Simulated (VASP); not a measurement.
# TlCl under changes of volume

One of the cells (28.743 Å³/atom); the others are scaled copies at fixed shape and fractional positions:

```
Tl Cl
1.0
     3.85939    0.00000    0.00000
     0.00000    3.85939    0.00000
     0.00000    0.00000    3.85939
Tl Cl
1 1
Direct
  0.00000 0.00000 0.00000
  0.50000 0.50000 0.50000
```

```yaml
Program: VASP 6.6.1
Functional: PBEsol
Potentials_or_basis: VASP PAW PBE potentials, release 64 (Tl_d, Cl)
Cutoff: 520 eV
k_mesh: 7 × 7 × 7
Occupations: fermi-dirac, width 0.05 eV
Spin: no spin polarisation
```

```tsv
volume (Å³/atom)	energy over the lowest point (meV/atom)	pressure (GPa)	gap on the mesh (eV)
26.488	0.05	0.3	2.34
27.052	0.00	-0.4	2.37
27.615	2.05	-0.9	2.39
28.743	11.40	-1.8	2.45
29.306	18.28	-2.2	2.47
29.870	?	?	?
```

**Question.** What does the run at 29.870 Å³/atom give?

**Answer.** Energy over the lowest point 26.39 meV/atom; pressure -2.5 GPa; gap on the mesh 2.49 eV.

Worked out: A Birch-Murnaghan fit of order 3 (a polynomial in V^(-2/3)) to the other rows has its minimum at 26.78 Å³/atom with B0 = V·E''(V) = 30 GPa and B' = 5.2. It gives 26.40 meV/atom at 29.870 Å³/atom, against the run's 26.39, and -dE/dV = -2.5 GPa, against -2.5. A straight line through the other rows of the gap, of slope 1.3 eV per unit of ln V (its deformation potential), extrapolates to 2.50 eV, against the run's 2.49.

Energies are extrapolated to zero smearing.

Caveats: the PAW data sets were made with another functional, which shifts forces and pressure a little; spin-orbit coupling is left out, which as a rule narrows the gap of such compounds by several tenths of an eV; an odd mesh through Γ misses points on the zone boundary, where band edges often lie.

Time and hardware: 5 timed runs behind this (PBEsol equation of state; inputs of 2 atoms) took 7.1 to 9 s of wall time each (median 7.5 s), on one MPI rank of Intel Xeon Platinum 8559C (Emerald Rapids). Launch command: `mpirun -np 1 vasp_std > vasp.out`. The hosts were shared with other jobs.
